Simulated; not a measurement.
ScAl:

```xyz
2
Lattice="3.3703 0.0000 0.0000 0.0000 3.3703 0.0000 0.0000 0.0000 3.3703" Properties=species:S:1:pos:R:3 pbc="T T T"
Sc    1.6852    1.6852    1.6852
Al    0.0000    0.0000    0.0000
```

The cell comes from a database or a generator and needn't be the stable form of this composition.

Base run:

| Quantity | Value |
| --- | --- |
| Program | unnamed code |
| Functional | PBE |
| Potentials or basis | built-in PAW |
| Cutoff | 420 eV (not typed: the program's choice for these potentials) |
| k mesh | 8 × 8 × 8 |
| Occupations | fermi-dirac, width 0.05 eV |
| Spin | no spin polarisation |
| Hubbard terms | Sc d U = 4 eV |

Its results: band gap on the k mesh none (metal or under the smearing width); pressure 5.9 GPa.

Q: The run is repeated on the same cell with these changes: hubbard terms from Sc d U = 4 eV to Sc d U = 3 eV. What comes out?

A: Band gap on the k mesh none (metal or under the smearing width); pressure 4.5 GPa.

Caveats: U without spin polarisation on a metal has little footing; the U is typed as a test and isn't derived for this compound.

Of two timed runs behind this (PBE+U single point; inputs of 2 atoms), the shorter took 1.1 s of wall time and the longer 1.3 s, on 2 threads of Arm Neoverse V1. The hosts were shared, and the program was a development build.
